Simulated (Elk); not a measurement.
**Where the states of GdS lie**

```cif
data_structure
_symmetry_space_group_name_H-M 'Fm-3m'
_symmetry_Int_Tables_number 225
_cell_length_a 5.5912
_cell_length_b 5.5912
_cell_length_c 5.5912
_cell_angle_alpha 90.000
_cell_angle_beta 90.000
_cell_angle_gamma 90.000
_cell_volume 174.79
loop_
_atom_site_label
_atom_site_type_symbol
_atom_site_symmetry_multiplicity
_atom_site_Wyckoff_symbol
_atom_site_fract_x
_atom_site_fract_y
_atom_site_fract_z
_atom_site_occupancy
Gd1 Gd 4 a 0.00000 0.00000 0.00000 1
S1 S 4 b 0.50000 0.00000 0.00000 1
```

The runs use the primitive cell with vectors (0.000, 2.796, 2.796), (2.796, 0.000, 2.796), (2.796, 2.796, 0.000) Å, to which the k mesh refers.

The cell is the one relaxed in the Materials Project (mp-510402), not relaxed further here; entries there can be hypothetical.

Semilocal functionals without a Hubbard term describe localised f shells poorly; where the shell is localised, the real material differs.

Runs of this kind can end on a higher state of the open shell or of the magnetic order, so this needn't be the ground state of the method.

Spin–orbit coupling is left out, though it moves levels of the heavy atoms by tenths of an eV or more.

The calculation used DFT, PBE, all-electron APW+lo, Dirac cores, scalar-relativistic bands (Elk 11.2.3 with local patches).

Numerical set-up: a Γ-centred 10×10×10 k mesh, Fermi–Dirac smearing of 0.0544 eV, R·Kmax = 8 on the mean sphere radius, lmax = 10, spin-polarised from start moments Gd1 up, ending with a cell moment of 6.73 μB; Elk's stock basis has no local orbital for empty d or f shells, so empty levels can lie too high; no run of a second program bears this one out, and levels, gaps and moments can depend on Elk's basis and start.

States per eV and cell, averaged over 0.6 eV, from -6.7 to 6.4 eV, with energies (bin centres) from the Fermi level; empty bins are left out. The partial columns, the largest 3 alone, are parts inside the muffin-tin spheres by angular momentum, or the part between the spheres (interstitial), summed over atoms of an element and both spins.

| E (eV) | spin-up | spin-down | Gd f | interstitial | Gd d |
| --- | --- | --- | --- | --- | --- |
| -6.5 | 0.22 | 0.09 | 0.01 | 0.15 | 0.02 |
| -5.9 | 0.87 | 0.63 | 0.06 | 0.66 | 0.08 |
| -5.3 | 1.73 | 0.73 | 0.60 | 0.78 | 0.12 |
| -4.8 | 6.90 | 1.71 | 5.42 | 1.24 | 0.28 |
| -4.2 | 6.30 | 1.68 | 5.48 | 0.95 | 0.21 |
| -3.6 | 1.06 | 0.35 | 0.44 | 0.35 | 0.07 |
| -3.0 | 0.21 | 0.00 | 0.06 | 0.05 | 0.01 |
| -2.4 | 0.01 | 0.00 | 0.00 | 0.00 | 0.00 |
| -1.9 | 0.02 | 0.00 | 0.00 | 0.01 | 0.01 |
| -1.3 | 0.12 | 0.09 | 0.01 | 0.11 | 0.07 |
| -0.7 | 0.21 | 0.32 | 0.09 | 0.24 | 0.15 |
| -0.1 | 0.34 | 1.57 | 1.11 | 0.45 | 0.26 |
| 0.5 | 0.49 | 9.61 | 9.14 | 0.53 | 0.30 |
| 1.0 | 0.58 | 1.28 | 1.04 | 0.37 | 0.34 |
| 1.6 | 0.62 | 0.72 | 0.26 | 0.46 | 0.47 |
| 2.2 | 1.01 | 0.66 | 0.12 | 0.61 | 0.72 |
| 2.8 | 1.34 | 0.86 | 0.08 | 0.76 | 1.06 |
| 3.3 | 1.46 | 1.21 | 0.06 | 0.88 | 1.31 |
| 3.9 | 1.41 | 1.42 | 0.05 | 0.91 | 1.40 |
| 4.5 | 0.79 | 1.35 | 0.04 | 0.70 | 1.01 |
| 5.1 | 0.52 | 1.13 | 0.03 | 0.53 | 0.78 |
| 5.7 | 0.38 | 0.66 | 0.02 | 0.36 | 0.41 |
| 6.2 | 0.68 | 0.44 | 0.02 | 0.40 | 0.37 |

Problem. Which of the resolved shells contributes most within 0.3 eV of the Fermi level?

Solution. Gd f, with 81 % of all states there; Gd d follows with 6 %.

Problem. Where is the centre of the filled Gd f states between -15 eV and the top of the filled states?

Solution. -4.31 eV from the Fermi level.

Time and hardware: the Elk run behind this (2 atoms in its input) took 2.5 min (wall time) on one thread (processor not recorded).
